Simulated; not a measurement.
This AlPd structure is the end of a relaxation. It was relaxed at this level from a Materials Project cell.

These are results of DFT PBE, scalar-relativistic, plane waves, PAW, not measurements. Cutoff 420 eV, Γ-centred mesh, Gaussian smearing, no spin polarisation.

```
Al Pd
1.0
     4.90529    0.00000    0.00000
     0.00000    4.90529    0.00000
     0.00000    0.00000    4.90529
Al Pd
4 4
Direct
  0.84436 0.84436 0.84436
  0.65564 0.15564 0.34436
  0.34436 0.65564 0.15564
  0.15564 0.34436 0.65564
  0.14769 0.14769 0.14769
  0.35231 0.85231 0.64769
  0.64769 0.35231 0.85231
  0.85231 0.64769 0.35231
```

Formation energies are uncorrected and refer to the elements' standard structures at the same level.

Question: What space group does it have?

Answer: P2_13 (No. 198), the FeSi (B20) type. Conventional cell: a = 4.905 Å. Al has 7 Pd at 2.58–2.67 Å and 6 Al at 3.03 Å; Pd has 7 Al at 2.58–2.67 Å and 6 Pd at 3.02 Å.

Question: What is its formation energy per atom?

Answer: −0.90 eV/atom. It lies below the elements, which doesn't yet make it stable against other compounds or structures.

Question: Is it a metal?

Answer: Yes, bands cross the Fermi level on the 8×8×8 mesh.

The last run used an 8×8×8 mesh for its 8-atom cell and Gaussian smearing of 0.10 eV. A later test with randomly moved atoms came back to the same energy, though modes that don't fit the test's cell weren't probed.

Wall times with 8 atoms in the input, where recorded: PBE single point (2 runs), 2.1 to 10 s each; PBE cell relaxation, 50 s. They ran on one thread of Intel Xeon 6975P-C (Granite Rapids). Launch command: `dft run input.yaml --threads 1 --pin off --max-ram 2560MiB --backend cpu --events-out ev --progress --plain --runs-dir out`. Each time covers all that its run computed. The hosts were shared, and the program was a development build.
